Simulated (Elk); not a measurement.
# KI (Fm-3m) in Elk: a series of runs, part 2 of 2

Elk 11.2.3 (patched build).

## (3) Band structure, LDA

elk.in

```
tasks
  0
  21

xctype
  3

rgkmax
  8.0

gmaxvr
  14.0

lmaxapw
  9

lmaxo
  8

nrmtscf
  1.5

nempty
  8

epspot
  1e-06

epsengy
  1e-05

maxscl
  120

stype
  3

swidth
  0.001837466

tforce
  .true.

plot1d
  10 80
  0.0 0.0 0.0
  0.5 0.0 0.5
  0.5 0.25 0.75
  0.375 0.375 0.75
  0.0 0.0 0.0
  0.5 0.5 0.5
  0.625 0.25 0.625
  0.5 0.25 0.75
  0.5 0.5 0.5
  0.375 0.375 0.75

sppath
  './'

avec
  0.00000000000 6.67597720992 6.67597720992
  6.67597720992 0.00000000000 6.67597720992
  6.67597720992 6.67597720992 0.00000000000

atoms
  2
  'I.in'
  1
  0.5000000000 0.5000000000 0.5000000000   0.000 0.000 0.000
  'K.in'
  1
  0.0000000000 0.0000000000 0.0000000000   0.000 0.000 0.000

ngridk
  7 7 7
```

I.in

```
 'I'                                        : spsymb
 'iodine'                                   : spname
  -53.0000                                  : spzn
   231332.6972                              : spmass
  0.274721E-06    2.6000    38.8784    600    : rminsp, rmt, rmaxsp, nrmt
  17                                        : nstsp
   1   0   1   2.00000  T                   : nsp, lsp, ksp, occsp, spcore
   2   0   1   2.00000  T
   2   1   1   2.00000  T
   2   1   2   4.00000  T
   3   0   1   2.00000  T
   3   1   1   2.00000  T
   3   1   2   4.00000  T
   3   2   2   4.00000  T
   3   2   3   6.00000  T
   4   0   1   2.00000  T
   4   1   1   2.00000  T
   4   1   2   4.00000  T
   4   2   2   4.00000  F
   4   2   3   6.00000  F
   5   0   1   2.00000  F
   5   1   1   2.00000  F
   5   1   2   3.00000  F
   1                                        : apword
    0.1500   0  F                           : apwe0, apwdm, apwve
   0                                        : nlx
   5                                        : nlorb
   0   2                                    : lorbl, lorbord
    0.1500   0  F                           : lorbe0, lorbdm, lorbve
    0.1500   1  F
   1   2                                    : lorbl, lorbord
    0.1500   0  F                           : lorbe0, lorbdm, lorbve
    0.1500   1  F
   2   2                                    : lorbl, lorbord
    0.1500   0  F                           : lorbe0, lorbdm, lorbve
    0.1500   1  F
   2   2                                    : lorbl, lorbord
    0.1500   0  F                           : lorbe0, lorbdm, lorbve
   -1.8184   0  T
   0   2                                    : lorbl, lorbord
    0.1500   0  F                           : lorbe0, lorbdm, lorbve
   -0.6456   0  T
```

K.in

```
 'K'                                        : spsymb
 'potassium'                                : spname
  -19.0000                                  : spzn
   71271.84090                              : spmass
  0.458831E-06    2.4000    60.4167    500    : rminsp, rmt, rmaxsp, nrmt
   8                                        : nstsp
   1   0   1   2.00000  T                   : nsp, lsp, ksp, occsp, spcore
   2   0   1   2.00000  T
   2   1   1   2.00000  T
   2   1   2   4.00000  T
   3   0   1   2.00000  F
   3   1   1   2.00000  F
   3   1   2   4.00000  F
   4   0   1   1.00000  F
   1                                        : apword
    0.1500   0  F                           : apwe0, apwdm, apwve
   0                                        : nlx
  5    : nlorb
   0   2                                    : lorbl, lorbord
    0.1500   0  F                           : lorbe0, lorbdm, lorbve
    0.1500   1  F
   1   2                                    : lorbl, lorbord
    0.1500   0  F                           : lorbe0, lorbdm, lorbve
    0.1500   1  F
   0   2                                    : lorbl, lorbord
    0.1500   0  F                           : lorbe0, lorbdm, lorbve
   -1.2928   0  T
   1   2                                    : lorbl, lorbord
    0.1500   0  F                           : lorbe0, lorbdm, lorbve
   -0.6889   0  T
   2   2
    0.3000   0  F
    0.3000   1  F
```

Potentials or basis: APW+lo.

Launch:

```
$ OMP_NUM_THREADS=2 elk
```

INFO.OUT:

```text
┌─────────────────────────┐
│ Elk code version 11.2.3 │
└─────────────────────────┘

All units are atomic (Hartree, Bohr, etc.)

┌─────────────────────────────────────────────────┐
│ Ground-state run starting from atomic densities │
└─────────────────────────────────────────────────┘

Lattice vectors :
   0.000000000       6.675977210       6.675977210
   6.675977210       0.000000000       6.675977210
   6.675977210       6.675977210       0.000000000

Reciprocal lattice vectors :
 -0.4705816924      0.4705816924      0.4705816924
  0.4705816924     -0.4705816924      0.4705816924
  0.4705816924      0.4705816924     -0.4705816924

Unit cell volume      :    595.0788732
Brillouin zone volume :   0.4168358593

Muffin-tin inner radius fraction :   0.1000000000E-01

Nuclei treated as point charges

Species : 1 (I)
 parameters loaded from : I.in
 name : iodine
 nuclear charge    :   -53.00000000
 electronic charge :    53.00000000
 atomic mass :    231332.6972
 muffin-tin radius :    2.600000000
 number of radial points in muffin-tin :    897
 inner part over the whole radius :   0.9918220294E-02
 number on inner part of muffin-tin    :    646
 approximate nuclear radius :   0.9002358621E-04
[... 193 lines left out ...]
 correlation                 :     -6.6124710140726
 electron entropic           :    -0.42039841995844E-11
 total energy                :     -7714.0085854148
[... 9 lines left out ...]
Charges :
 core                        :    46.00000000
 valence                     :    26.00000000
 interstitial                :    3.452631285
 muffin-tins (core leakage)
  species : 1 (I)
   atom 1                    :    50.97789000     (  0.2033847032E-03)
  species : 2 (K)
   atom 1                    :    17.56947871     ( -0.6269913637E-06)
 total in muffin-tins        :    68.54736872
 total calculated charge     :    71.99979684
 total charge                :    72.00000000
 error                       :   0.2031574304E-03

RMS change in Kohn-Sham potential (target) :   0.6530904265E-08 (  0.1000000000E-05)
Absolute change in total energy (target)   :   0.6065239177E-05 (  0.1000000000E-04)

Convergence targets achieved

┌──────────────────┐
│ Loop number : 16 │
└──────────────────┘

Energies :
 Fermi                       :     0.37587660993843E-01
 sum of occupied eigenvalues :     -4685.9426486017
 electron kinetic            :      8141.6505297542
 core electron kinetic       :      7915.5400823786
 Coulomb                     :     -15647.936672877
 Coulomb potential           :     -12552.203515730
 nuclear-nuclear             :     -626.45266299339
 electron-nuclear            :     -17498.370829979
 Madelung                    :     -9371.8349150121
 xc potential                :     -275.38966262575
 exchange                    :     -201.10997113440
 correlation                 :     -6.6124710139506
 electron entropic           :    -0.42039849722194E-11
 total energy                :     -7714.0085852714
[... 9 lines left out ...]
Charges :
 core                        :    46.00000000
 valence                     :    26.00000000
 interstitial                :    3.452631296
 muffin-tins (core leakage)
  species : 1 (I)
   atom 1                    :    50.97788998     (  0.2033846981E-03)
  species : 2 (K)
   atom 1                    :    17.56947872     ( -0.6269905715E-06)
 total in muffin-tins        :    68.54736870
 total calculated charge     :    71.99979684
 total charge                :    72.00000000
 error                       :   0.2031574262E-03

┌──────────────────────────────┐
│ Self-consistent loop stopped │
└──────────────────────────────┘

Warning : core states of species 1 leak from the muffin-tin :   0.2033846981E-03

Wrote STATE.OUT

Forces :
 species :    1 (I)
  atom :    1
   Hellmann-Feynman          :     0.00000000    0.00000000   -0.00000000
   IBS                       :    -0.00000000   -0.00000000    0.00000000
   total force               :    -0.00000000   -0.00000000   -0.00000000
   total magnitude           :     0.00000000
 species :    2 (K)
  atom :    1
   Hellmann-Feynman          :     0.00000000    0.00000000    0.00000000
   IBS                       :    -0.00000000   -0.00000000   -0.00000000
   total force               :     0.00000000    0.00000000    0.00000000
   total magnitude           :     0.00000000
```

stdout:

```text
┌─────────────────────────────────┐
│ Elk code version 11.2.3 started │
└─────────────────────────────────┘

┌──────────────────┐
│ Current task : 0 │
└──────────────────┘

Info(findsymcrys): atomic basis shift (lattice) :
  0.5000000000      0.5000000000      0.5000000000
See GEOMETRY.OUT for new atomic positions

┌───────────────────┐
│ Current task : 21 │
└───────────────────┘

Info(bandstr):
 Band structure plot written to BAND_Sss_Aaaaa.OUT
 for all species and atoms

 Columns in the file are :
  distance, eigenvalue, total atomic character, l character (l = 0...3)

 Fermi energy is at zero in plot

 Vertex location lines written to BANDLINES.OUT

┌──────────────────┐
│ Elk code stopped │
└──────────────────┘
```

It took 16 s on 2 threads of Arm Neoverse V1, shared host; peak memory 0.13 GiB.

Results:

| Item | Value |
| --- | --- |
| Free energy | -209908.8671 eV |
| Band gap on the k mesh | 3.61 eV, direct |
| Band gap along the path | 3.61 eV, direct |

Levels at the corners of the path, in eV from the valence-band top:
| point | band 10 | band 11 | band 12 | band 13 | band 14 | band 15 | band 16 | band 17 |
| --- | --- | --- | --- | --- | --- | --- | --- | --- |
| Γ | -10.63 | 0.00 | 0.00 | 0.00 | 3.61 | 6.30 | 6.30 | 6.30 |
| X | -10.48 | -1.03 | -0.38 | -0.38 | 4.70 | 5.49 | 7.97 | 8.50 |
| W | -10.42 | -0.76 | -0.76 | -0.63 | 6.24 | 6.24 | 6.40 | 7.92 |
| K | -10.42 | -0.89 | -0.79 | -0.40 | 5.38 | 6.38 | 7.38 | 8.04 |
| Γ | -10.63 | 0.00 | 0.00 | 0.00 | 3.61 | 6.30 | 6.30 | 6.30 |
| L | -10.32 | -1.38 | -0.35 | -0.35 | 5.25 | 7.44 | 7.98 | 7.98 |
| U | -10.42 | -0.89 | -0.79 | -0.40 | 5.38 | 6.38 | 7.38 | 8.04 |
| W | -10.42 | -0.76 | -0.76 | -0.63 | 6.24 | 6.24 | 6.40 | 7.92 |
| L | -10.32 | -1.38 | -0.35 | -0.35 | 5.25 | 7.44 | 7.98 | 7.98 |
| K | -10.42 | -0.89 | -0.79 | -0.40 | 5.38 | 6.38 | 7.38 | 8.04 |

Caveat: spin-orbit coupling is left out, which moves the levels of the heavy elements; some core charge leaks from the spheres.

## (4) Against experiment

Step 2. A measured gap of KI is 6.32 eV (a printed reference work, monograph); the calculated 3.98 eV misses it by -2.34 eV. Spin-orbit coupling on I is left out. The value is that of PBE, without temperature or zero-point motion. Semilocal functionals fall short of measured gaps as a rule.

Step 3. Measured gap of KI: 6.32 eV (a printed reference work, monograph). This calculation gives 3.61 eV (-2.71 eV). Spin-orbit coupling on I is left out. The value is that of LDA, without temperature or zero-point motion. Semilocal functionals fall short of measured gaps as a rule.
